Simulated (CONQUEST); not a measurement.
# CdO (Monteponite) (Fm-3m) in CONQUEST: convergence with supercell

Aim: find how far supercell must go before the results for CdO (Monteponite) settle, at LDA. This setting moves, with any that are tied to it; all else stays.

Everything below comes from runs of CONQUEST 1.3. Logs are shortened: lines on timing, memory, paths and dates and some standing lists are left out, and cuts for length are marked.

## (1) The structure

Symmetry: Fm-3m, No. 225, cubic system. Conventional cell: a = 4.699 Å, b = 4.699 Å, c = 4.699 Å, α = 90.00°, β = 90.00°, γ = 90.00°. Around Cd (site symmetry m-3m) lie 6 O at 2.35 Å. O (site symmetry m-3m) has 6 Cd at 2.35 Å as nearest neighbours.

## (2) With supercell 1 boxes an edge, Gamma point alone

File Conquest_input:

```
IO.Title CdO
IO.Coordinates coords.dat
IO.FractionalAtomicCoords T
IO.Iprint 2
IO.Iprint_init 1
General.NumberOfSpecies 2
General.PseudopotentialType hamann
AtomMove.TypeOfRun static
AtomMove.FullStress T
Grid.GridCutoff 150
DM.SolutionMethod diagon
Diag.MPMesh T
Diag.GammaCentred T
Diag.MPMeshX 1
Diag.MPMeshY 1
Diag.MPMeshZ 1
Diag.kT 0.00183747
minE.SCTolerance 1e-6
SC.MaxIters 100
IO.AtomChargeOutput T
%block ChemicalSpeciesLabel
1 112.410 Cd
2 16.000 O
%endblock
```

File coords.dat:

```
    6.2789831016     0.0000000000     0.0000000000
    0.0000000000     6.2789831016     0.0000000000
    0.0000000000     0.0000000000     8.8798230596
4
  0.0000000000   0.0000000000   0.0000000000 1 T T T
  0.5000000000   0.5000000000   0.5000000000 1 T T T
  0.0000000000   0.0000000000   0.5000000000 2 T T T
  0.5000000000   0.5000000000   0.0000000000 2 T T T
```

Potentials or basis: PseudoDojo NC LDA, SZ, grid cutoff 150 Ha.

The run is started by

```sh
$ OMP_NUM_THREADS=1 Conquest
```

Run time: 17 s. Hardware: 1 thread of AMD EPYC 7B13 (Zen 3), shared host; peak memory 0.31 GiB.

What came out:

* Free energy: -10421.2526 eV
* Pressure: 23.0 GPa
* Band gap on the k mesh: 0.15 eV
* Mulliken charges: Cd +0.84; O -0.84 e

## (3) With supercell 2 boxes an edge, Gamma point alone

Conquest_input is that of step 2.

File coords.dat:

```
   12.5579662032     0.0000000000     0.0000000000
    0.0000000000    12.5579662032     0.0000000000
    0.0000000000     0.0000000000    17.7596461192
32
  0.0000000000   0.0000000000   0.0000000000 1 T T T
  0.0000000000   0.0000000000   0.5000000000 1 T T T
  0.0000000000   0.5000000000   0.0000000000 1 T T T
  0.0000000000   0.5000000000   0.5000000000 1 T T T
  0.2500000000   0.2500000000   0.2500000000 1 T T T
  0.2500000000   0.2500000000   0.7500000000 1 T T T
  0.2500000000   0.7500000000   0.2500000000 1 T T T
  0.2500000000   0.7500000000   0.7500000000 1 T T T
  0.5000000000   0.0000000000   0.0000000000 1 T T T
  0.5000000000   0.0000000000   0.5000000000 1 T T T
  0.5000000000   0.5000000000   0.0000000000 1 T T T
  0.5000000000   0.5000000000   0.5000000000 1 T T T
  0.7500000000   0.2500000000   0.2500000000 1 T T T
  0.7500000000   0.2500000000   0.7500000000 1 T T T
  0.7500000000   0.7500000000   0.2500000000 1 T T T
  0.7500000000   0.7500000000   0.7500000000 1 T T T
  0.0000000000   0.0000000000   0.2500000000 2 T T T
  0.0000000000   0.0000000000   0.7500000000 2 T T T
  0.0000000000   0.5000000000   0.2500000000 2 T T T
  0.0000000000   0.5000000000   0.7500000000 2 T T T
  0.2500000000   0.2500000000   0.0000000000 2 T T T
  0.2500000000   0.2500000000   0.5000000000 2 T T T
  0.2500000000   0.7500000000   0.0000000000 2 T T T
  0.2500000000   0.7500000000   0.5000000000 2 T T T
  0.5000000000   0.0000000000   0.2500000000 2 T T T
  0.5000000000   0.0000000000   0.7500000000 2 T T T
  0.5000000000   0.5000000000   0.2500000000 2 T T T
  0.5000000000   0.5000000000   0.7500000000 2 T T T
  0.7500000000   0.2500000000   0.0000000000 2 T T T
  0.7500000000   0.2500000000   0.5000000000 2 T T T
  0.7500000000   0.7500000000   0.0000000000 2 T T T
  0.7500000000   0.7500000000   0.5000000000 2 T T T
```

Potentials or basis: PseudoDojo NC LDA, SZ, grid cutoff 150 Ha.

The run is started by

```sh
$ OMP_NUM_THREADS=1 Conquest
```

Wall time 84 s (1 thread of AMD EPYC 7B13 (Zen 3), shared host); peak memory 2 GiB.

Results:

- Free energy: -83416.0856 eV
- Pressure: 11.8 GPa
- Band gap on the k mesh: 0.20 eV
- Mulliken charges: Cd +0.89; O -0.89 e

## (4) With supercell 3 boxes an edge, Gamma point alone

Conquest_input: that of step 3 with these lines changed.

```diff
@@ -20,2 +20,5 @@
 IO.AtomChargeOutput T
+SC.KerkerPreCondition T
+SC.KerkerFactor 0.3
+SC.LinearMixingFactor 0.3
 %block ChemicalSpeciesLabel
```

File coords.dat:

```
   18.8369493028     0.0000000000     0.0000000000
    0.0000000000    18.8369493028     0.0000000000
    0.0000000000     0.0000000000    26.6394691788
108
  0.0000000000   0.0000000000   0.0000000000 1 T T T
  0.0000000000   0.0000000000   0.3333333330 1 T T T
  0.0000000000   0.0000000000   0.6666666670 1 T T T
  0.0000000000   0.3333333330   0.0000000000 1 T T T
  0.0000000000   0.3333333330   0.3333333330 1 T T T
  0.0000000000   0.3333333330   0.6666666670 1 T T T
[... 100 lines left out ...]
  0.8333333330   0.8333333330   0.3333333330 2 T T T
  0.8333333330   0.8333333330   0.6666666670 2 T T T
```

Potentials or basis: PseudoDojo NC LDA, SZ, grid cutoff 150 Ha.

The run is started by

```sh
$ OMP_NUM_THREADS=1 Conquest
```

What it wrote:

```text
Simulation cell dimensions:    18.8369 a0 x    18.8369 a0 x    26.6395 a0

      Atomic coordinates (a0)
         Atom         X         Y         Z  Species
            1    0.0000    0.0000    0.0000        1
            2    0.0000    0.0000    8.8798        1
            3    0.0000    0.0000   17.7596        1
            4    0.0000    6.2790    0.0000        1
            5    0.0000    6.2790    8.8798        1
            6    0.0000    6.2790   17.7596        1
[... 100 lines left out ...]
          107   15.6975   15.6975    8.8798        2
          108   15.6975   15.6975   17.7596        2

         Monkhorst-Pack mesh:   1 x   1 x   1 gamma-centred
        This calculation includes non-local pseudopotentials,
         with a maximum core radius of      6.76493762

    Job title: CdO
    Job to be run: static calculation

[... 5 lines left out ...]
      Using Fermi-Dirac smearing

    Integration grid size:    108 x  108 x  160

    Integration grid spacing:  0.174 a0 x 0.174 a0 x 0.166 a0

    Number of species:  2
    --------------------------------------------------------
    |   #  mass (au)  Charge (e)  SF Rad (a0)  NSF  Label  |
    --------------------------------------------------------
    |   1    112.410      20.000        6.977   10  Cd     |
    |   2     16.000       6.000        5.058    4  O      |
    --------------------------------------------------------
          SCF tolerance:                 0.00000100
          SCF iterations:               100

    LibXC version:  6. 2. 2
    Using the LDA functional Slater exchange
    Using the LDA functional Perdew & Wang

           radial cut-off to be used is taken to be max PAO cut-off radius for this species:    6.764938
[... 29 lines left out ...]
          GroundState Energy (E-(1/2)TS)   :    -10347.712074493885666 Ha
          Free Energy (E-TS)               :    -10347.719529315991167 Ha
          DFT Total Energy                 :    -10347.418000460340409 Ha
          Total number of electrons        :      1404.000204922847843
    PulayMixSC: Pulay iteration     3 residual:              0.23376E-03
          Harris-Foulkes Energy            :    -10347.577419321316484 Ha
          GroundState Energy (E-(1/2)TS)   :    -10347.584862352832715 Ha
[... 25 lines left out ...]
          DFT Total Energy                 :    -10347.518014063527517 Ha
          Total number of electrons        :      1404.000186578844477
    PulayMixSC: Pulay iteration     8 residual:              0.23693E-05
          Harris-Foulkes Energy            :    -10347.518043232121272 Ha
          GroundState Energy (E-(1/2)TS)   :    -10347.525464553580605 Ha
          Free Energy (E-TS)               :    -10347.532885875041757 Ha
          DFT Total Energy                 :    -10347.518031374525890 Ha
          Total number of electrons        :      1404.000187310775118
    PulayMixSC: Pulay iteration     9 residual:              0.14292E-05
          Harris-Foulkes Energy            :    -10347.518033725036730 Ha
          GroundState Energy (E-(1/2)TS)   :    -10347.525454882983468 Ha
          Free Energy (E-TS)               :    -10347.532876040930205 Ha
          DFT Total Energy                 :    -10347.518032407209830 Ha
          Total number of electrons        :      1404.000186457292102
    PulayMixSC: Pulay iteration    10 residual:              0.50390E-06
    PulayMixSC: Reached SCF tolerance of  0.50390E-06 after     10 iterations
      | Number of electrons      =      1404.000186
      |* band energy as 2Tr[K.H] =     -1610.444676761212804 Ha
      |  screened ion-ion energy =     -8566.234433831998103 Ha
      |  Ha correction           =       -39.510295932154783 Ha
      |  XC correction           =      -131.328958584584086 Ha
      | GS Energy as E-(1/2)TS   =    -10347.525454882983468 Ha
      | Free Energy as E-TS      =    -10347.532876040930205 Ha
      |* Harris-Foulkes energy   =    -10347.518033725036730 Ha
      |* DFT total energy        =    -10347.518032407209830 Ha
      |  estimated accuracy      =        -0.000001317826900 Ha

    force: Forces on atoms (Ha/a0)
    force:  Atom   X              Y              Z
    force:     1  -0.0000000001   0.0000000000   0.0000000000
    force:     2  -0.0000000000   0.0000000000   0.0003433236
    force:     3  -0.0000000000   0.0000000000  -0.0003433236
    force:     4  -0.0000000497   0.0000000150  -0.0000000000
    force:     5  -0.0000000421   0.0000000304   0.0003433236
    force:     6  -0.0000000500   0.0000000304  -0.0003433236
[... 100 lines left out ...]
    force:   107  -0.0000000094   0.0000000034  -0.0004063253
    force:   108  -0.0000000094   0.0000000034   0.0004063253

    force: Maximum force :        0.00040633(Ha/a0) on atom        81 in z direction
    force: Force Residual:        0.00030712 Ha/a0
    force: Total stress:        -10.12758347     0.00000208     0.00000066 GPa
                            -0.00000208   -10.12758347    -0.00000001
                             0.00000000     0.00000000   -11.42202224
    force: Average pressure:     10.55906306 GPa

    force: Finished force
    get_E_and_F: Change in energy during last step of electronic optimisation:  0.95071E-05

    BIBLIOGRAPHY: Please consider citing the following references in the conquest.bib file

    CONQUEST:         Bowler2002pt, Miyazaki2004, Nakata2020
    Basis:            Bowler2019
    DM:               Bowler:2006xr
    Pseudopotentials: Hamann2013, Bowler2019
    XC references from LibXC:
      P. A. M. Dirac.,  Math. Proc. Cambridge Philos. Soc. 26, 376 (1930)
```

It took 5.4 min on 1 thread of AMD EPYC 7B13 (Zen 3), shared host; peak memory 6.7 GiB.

Results:

```
Free energy            : -281570.7138 eV
Pressure               : 10.6 GPa
Band gap on the k mesh : 1.04 eV
Mulliken charges       : Cd +0.84; O -0.84 e
```

## (5) Summary

| supercell | energy less the tightest run, at zero smearing (meV/atom) | pressure (GPa) | gap on the mesh (eV) | SCF cycles | CPU time (s) | peak memory (GiB) |
| --- | --- | --- | --- | --- | --- | --- |
| 1 boxes an edge, Gamma point alone | 1848.92 | 22.96 | 0.150 | 18 | 17 | 0.31 |
| 2 boxes an edge, Gamma point alone | 388.36 | 11.85 | 0.199 | 10 | 84 | 2 |
| 3 boxes an edge, Gamma point alone | 0.00 | 10.56 | 1.038 | 10 | 320 | 6.7 |

Not settled before the last step: the energy (to 1 meV/atom), the pressure (to 0.1 GPa), the gap on the mesh (to 0.01 eV). The tightest run that finished is the yardstick and may itself not be fully converged.

Caveats: all runs use coarse meshes; the atomic basis is small; the result breaks the symmetry of the cell; an odd mesh through Γ misses points on the zone boundary, where band edges often lie; the basis of atomic orbitals isn't converged, which shifts pressures, moduli and gaps; the run breaks the cell's symmetry a little.
